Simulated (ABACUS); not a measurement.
# InTe (Fm-3m) in ABACUS: reference runs

Aim: a first look at InTe with PBEsol, on the cell as given.

All numbers are computed with ABACUS 3.10.1; they aren't measurements. Logs are shortened: lines on timing, memory, paths and dates and some standing lists are left out, and cuts for length are marked.

## Step 1: The structure

The structure is cubic, space group Fm-3m (No. 225). Conventional cell: a = 6.160 Å, b = 6.160 Å, c = 6.160 Å, α = 90.00°, β = 90.00°, γ = 90.00°. Around Te (site symmetry m-3m) lie 6 In at 3.08 Å. In (site symmetry m-3m) is surrounded by 6 Te at 3.08 Å.

## Step 2: Single point, PBEsol

Input file INPUT:

```
INPUT_PARAMETERS
suffix              InTe
calculation         scf
basis_type          pw
pseudo_dir          ./
symmetry            1
dft_functional      pbesol
ecutwfc             83
pseudo_rcut         7
nspin               1
nbands              19
ks_solver           dav
smearing_method     fd
smearing_sigma      0.00367493
scf_thr             1e-08
scf_nmax            100
mixing_type         broyden
mixing_beta         0.7
cal_force           1
cal_stress          1
out_chg             1
out_pot             2
out_elf             1
```

Input file STRU:

```
ATOMIC_SPECIES
Te 127.6000 Te.upf
In 114.8180 In.upf

LATTICE_CONSTANT
1.8897261246

LATTICE_VECTORS
0.0000000000 3.0800000000 3.0800000000
3.0800000000 0.0000000000 3.0800000000
3.0800000000 3.0800000000 0.0000000000

ATOMIC_POSITIONS
Direct

Te
0.0
1
0.5000000000 0.5000000000 0.5000000000 1 1 1

In
0.0
1
0.0000000000 0.0000000000 0.0000000000 1 1 1
```

Input file KPT:

```
K_POINTS
0
Gamma
8 8 8 0 0 0
```

Potentials or basis: PseudoDojo NC SR 0.4.1 PBEsol standard, plane waves.

On the command line:

```sh
OMP_NUM_THREADS=1 mpirun -np 4 abacus > log
```

running log:

```text
ABACUS v3.10.1

               Atomic-orbital Based Ab-initio Computation at UStc

 ------------------------------------------------------------------------------------

 READING GENERAL INFORMATION
                           global_out_dir = OUT.InTe/
                           global_in_card = INPUT
                               pseudo_dir = ./
                              orbital_dir =
                                    DSIZE = 4
                                    GSIZE = 1

 READING UNITCELL INFORMATION
                                    ntype = 2
                  lattice constant (Bohr) = 1.88973
              lattice constant (Angstrom) = 1

 READING ATOM TYPE 1
                               atom label = Te
                      L=0, number of zeta = 1
                      L=1, number of zeta = 1
                      L=2, number of zeta = 1
             number of atom for this type = 1

 READING ATOM TYPE 2
                               atom label = In
                      L=0, number of zeta = 1
                      L=1, number of zeta = 1
                      L=2, number of zeta = 1
             number of atom for this type = 1

                        TOTAL ATOM NUMBER = 2
DIRECT COORDINATES
    atom                   x                   y                   z     mag                  vx                  vy                  vz
taud_Te1            0.5000000000        0.5000000000        0.5000000000  0.0000        0.0000000000        0.0000000000        0.0000000000
taud_In1            0.0000000000        0.0000000000        0.0000000000  0.0000        0.0000000000        0.0000000000        0.0000000000

                          Volume (Bohr^3) = 394.347
                             Volume (A^3) = 58.4362

 Lattice vectors: (Cartesian coordinate: in unit of a_0)
                   +0               +3.08               +3.08
                +3.08                  +0               +3.08
                +3.08               +3.08                  +0
 Reciprocal vectors: (Cartesian coordinate: in unit of 2 pi/a_0)
            -0.162338           +0.162338           +0.162338
            +0.162338           -0.162338           +0.162338
            +0.162338           +0.162338           -0.162338
 The esolver type has been set to : ksdft_pw

                PAO radial cut off (Bohr) = 7

 Read in pseudopotential file is Te.upf
                     pseudopotential type = NC
          exchange-correlation functional = PBESOL
                 nonlocal core correction = 1
                        valence electrons = 16
                                     lmax = 2
                           number of zeta = 3
                     number of projectors = 6
                           L of projector = 0
[... 5 lines left out ...]
                PAO radial cut off (Bohr) = 7

 Read in pseudopotential file is In.upf
                     pseudopotential type = NC
          exchange-correlation functional = PBESOL
                 nonlocal core correction = 1
                        valence electrons = 13
                                     lmax = 2
                           number of zeta = 3
                     number of projectors = 6
                           L of projector = 0
                           L of projector = 0
                           L of projector = 1
                           L of projector = 1
                           L of projector = 2
                           L of projector = 2
     initial pseudo atomic orbital number = 18

 SETUP THE ELECTRONS NUMBER
            electron number of element Te = 16
      total electron number of element Te = 16
            electron number of element In = 13
      total electron number of element In = 13
            AUTOSET number of electrons:  = 29
                           occupied bands = 15
                                   NBANDS = 19
                                   NLOCAL = 18

%%%%%%%%%%%%%%%%%%%%%%%%%%%%%%%%%%%%%%%%%%%%%%%%%%%%%%%%%%%%%%%%%%%%%%%%%%%%%%%%%%%%%%%%%%%%%%%%%%%%%%%%%%
 Warning: the number of valence electrons in pseudopotential > 6 for Te: [Kr] 4d10 5s2 5p4
 Warning: the number of valence electrons in pseudopotential > 3 for In: [Kr] 4d10 5s2 5p1
 Pseudopotentials with additional electrons can yield (more) accurate outcomes, but may be less efficient.
 If you're confident that your chosen pseudopotential is appropriate, you can safely ignore this warning.
%%%%%%%%%%%%%%%%%%%%%%%%%%%%%%%%%%%%%%%%%%%%%%%%%%%%%%%%%%%%%%%%%%%%%%%%%%%%%%%%%%%%%%%%%%%%%%%%%%%%%%%%%%

 SETUP THE PLANE WAVE BASIS
 energy cutoff for charge/potential (unit:Ry) = 332
            fft grid for charge/potential = [ 48, 48, 48 ]
                        fft grid division = [ 1, 1, 1 ]
        big fft grid for charge/potential = [ 48, 48, 48 ]
                                     nbxx = 27648
                                     nrxx = 27648

[... 55 lines left out ...]
                                   nkstot = 512
                       right hand lattice = 1
(for reciprocal lattice: )
                             BRAVAIS TYPE = 2
                     BRAVAIS LATTICE NAME = 02. Cubic I (body-centered)
                                    ibrav = 2
                       right hand lattice = 1
(for k-lattice: )
                             BRAVAIS TYPE = 2
                     BRAVAIS LATTICE NAME = 02. Cubic I (body-centered)
                                    ibrav = 2
                       right hand lattice = 1
                        ROTATION MATRICES = 48
                               nkstot_ibz = 29
K-POINTS REDUCTION ACCORDING TO SYMMETRY
     IBZ    DIRECT_X    DIRECT_Y    DIRECT_Z  WEIGHT  ibz2bz
       1  0.00000000  0.00000000  0.00000000  0.0020       0
       2  0.12500000  0.12500000  0.12500000  0.0156       1
       3  0.25000000  0.25000000  0.25000000  0.0156       2
       4  0.37500000  0.37500000  0.37500000  0.0156       3
       5  0.50000000  0.50000000  0.50000000  0.0078       4
       6  0.12500000  0.12500000  0.00000000  0.0117       9
[... 21 lines left out ...]
      28 -0.12500000  0.50000000  0.37500000  0.0234     101
      29  0.50000000  0.25000000 -0.25000000  0.0117     166

                               nkstot now = 29
[... K-POINTS DIRECT COORDINATES: 29 rows ...]

           k-point number in this process = 29
       minimum distributed K point number = 29
[... stars of the k points ...]

[... K-POINTS CARTESIAN COORDINATES: 29 rows ...]

[... K-POINTS DIRECT COORDINATES: 29 rows ...]

 SETUP PLANE WAVES FOR WAVE FUNCTIONS
     energy cutoff for wavefunc (unit:Ry) = 83
              fft grid for wave functions = [ 48, 48, 48 ]
                    number of plane waves = 6375
                         number of sticks = 451

 PARALLEL PW FOR WAVE FUNCTIONS
     PROC   COLUMNS(POT)             PW
        1            112           1593
        2            113           1594
        3            113           1594
        4            113           1594
 --------------- sum -------------------
        4            451           6375

 SETUP NONLOCAL PSEUDOPOTENTIALS IN PLANE WAVE BASIS
 Te non-local projectors:
 projector 1 L=0
 projector 2 L=0
 projector 3 L=1
 projector 4 L=1
 projector 5 L=2
 projector 6 L=2
 In non-local projectors:
 projector 1 L=0
 projector 2 L=0
 projector 3 L=1
 projector 4 L=1
 projector 5 L=2
 projector 6 L=2
      TOTAL NUMBER OF NONLOCAL PROJECTORS = 36

 Init Non-Local PseudoPotential table :
 Init Non-Local-Pseudopotential done.

                                     npwx = 1270

 Make real space PAO into reciprocal space.
       max mesh points in Pseudopotential = 701
     dq(describe PAO in reciprocal space) = 0.01
                                    max q = 1098

 number of pseudo atomic orbitals for Te is 3
WARNING: norm of atomic wavefunction # 2 of atomic type Te is 0.999977, renormalized
WARNING: norm of atomic wavefunction # 3 of atomic type Te is 0.99875, renormalized

 number of pseudo atomic orbitals for In is 3
WARNING: norm of atomic wavefunction # 2 of atomic type In is 0.999327, renormalized
WARNING: norm of atomic wavefunction # 3 of atomic type In is 0.979853, renormalized

 -------------------------------------------
 SELF-CONSISTENT
 -------------------------------------------
                                 init_chg = atomic

 PW ALGORITHM --------------- ION=   1  ELEC=   1--------------------------------
 Notice: Threshold on eigenvalues was too large.
 hsover_error=0.29 > DRHO=0.0236543
 Origin diag ethr = 0.01
 New diag ethr = 8.15667e-05

 Density error is 0.0238905755002
                          Error Threshold = 8.15666936509e-05
----------------------------------------------------------
     Energy           Rydberg                 eV
----------------------------------------------------------
 E_KohnSham     -341.9898250292      -4653.0102784197
 E_Harris       -342.6010235740      -4661.3260612394
 E_Fermi        0.7477609631         10.1738098405
----------------------------------------------------------
[... 51 lines left out ...]
 Density error is 4.48730605313e-09
                          Error Threshold = 3.10277567273e-10
----------------------------------------------------------
     Energy           Rydberg                 eV
----------------------------------------------------------
 E_KohnSham     -341.9958136690      -4653.0917580453
 E_KS(sigma->0) -341.9954150514      -4653.0863345744
 E_Harris       -341.9959980886      -4653.0942672018
 E_band         -19.9974800984       -272.0796749804
 E_one_elec     -127.5385036524      -1735.2503640664
 E_Hartree      80.3225853255        1092.8448385181
 E_xc           -88.4433456022       -1203.3334503727
 E_Ewald        -206.3357525048      -2807.3419351826
 E_entropy(-TS) -0.0007972352        -0.0108469417
 E_descf        0.0000000000         0.0000000000
 E_exx          0.0000000000         0.0000000000
 E_Fermi        0.7444190178         10.1283403412
----------------------------------------------------------

 charge density convergence is achieved
 final etot is -4653.091758 eV
 EFERMI = 10.128340341 eV
The vacuum level is 7.77385782 eV

 STATE ENERGY(eV) AND OCCUPATIONS    NSPIN == 1
 1/29 kpoint (Cartesian) = 0.0000 0.0000 0.0000 (1259 pws)
       1       -26.9587     0.00390625
       2       -26.9587     0.00390625
       3       -26.9562     0.00390625
       4       -26.9562     0.00390625
       5       -26.9562     0.00390625
       6       -4.61702     0.00390625
[... 104 lines left out ...]
       6       -4.63340      0.0234375
[... 11 lines left out ...]
      18        15.1121    1.20631e-45
      19        15.1121    1.20631e-45

[... levels at 23 further k points ...]

------------------------------------------------------------------------------------------
 TOTAL-FORCE (eV/Angstrom)
------------------------------------------------------------------------------------------
                       Te1         0.0000000000         0.0000000000         0.0000000000
                       In1         0.0000000000         0.0000000000         0.0000000000
------------------------------------------------------------------------------------------

----------------------------------------------------------------
 TOTAL-STRESS (KBAR)
----------------------------------------------------------------
         2.0114713823        -0.0000000000        -0.0000000000
         0.0000000000         2.0114713823        -0.0000000000
         0.0000000000        -0.0000000000         2.0114713823
----------------------------------------------------------------
 TOTAL-PRESSURE: 2.011471 KBAR

 --------------------------------------------
 !FINAL_ETOT_IS -4653.0917580452951370 eV
 --------------------------------------------
```

Run time: 6.7 s. Hardware: 4 MPI ranks of Intel Xeon 6975P-C (Granite Rapids), shared host; peak memory 0.28 GiB.

What came out:

```
Free energy            : -4653.0918 eV
Pressure               : 0.2 GPa
Band gap on the k mesh : none (metal or under the smearing width)
```
